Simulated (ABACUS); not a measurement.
A run of ABACUS 3.10.1:

INPUT

```
INPUT_PARAMETERS
suffix              BaFeO3
calculation         scf
basis_type          pw
pseudo_dir          ./
symmetry            1
dft_functional      pbesol
ecutwfc             90
pseudo_rcut         7
nspin               2
nbands              29
ks_solver           dav
smearing_method     fd
smearing_sigma      0.00367493
scf_thr             1e-08
scf_nmax            100
mixing_type         broyden
mixing_beta         0.4
cal_force           1
cal_stress          1
kpar                4
```

File STRU:

```
ATOMIC_SPECIES
Ba 137.3270 Ba.upf
Fe 55.8450 Fe.upf
O 15.9990 O.upf

LATTICE_CONSTANT
1.8897261246

LATTICE_VECTORS
4.0200000000 0.0000000000 0.0000000000
0.0000000000 4.0200000000 0.0000000000
0.0000000000 0.0000000000 4.0200000000

ATOMIC_POSITIONS
Direct

Ba
0.0
1
0.0000000000 0.0000000000 0.0000000000 1 1 1 mag 0

Fe
0.0
1
0.5000000000 0.5000000000 0.5000000000 1 1 1 mag 3

O
0.0
3
0.5000000000 0.0000000000 0.5000000000 1 1 1 mag 0
0.0000000000 0.5000000000 0.5000000000 1 1 1 mag 0
0.5000000000 0.5000000000 0.0000000000 1 1 1 mag 0
```

The input KPT:

```
K_POINTS
0
Gamma
7 7 7 0 0 0
```

Potentials or basis: PseudoDojo NC SR 0.4.1 PBEsol standard, plane waves.

The run is started by

```console
$ OMP_NUM_THREADS=1 mpirun -np 4 abacus > log
```

Hardware: 4 MPI ranks on AMD EPYC 9R45 96-Core Processor (Zen 5), on a shared host.

Q: How long does it take, and how much memory?

A: Wall time 19 s on 4 MPI ranks on AMD EPYC 9R45 96-Core Processor (Zen 5), on a shared host, peak memory 0.76 GiB a rank. Counts: scf iterations 13, k points 20, bands 29, ranks 4.
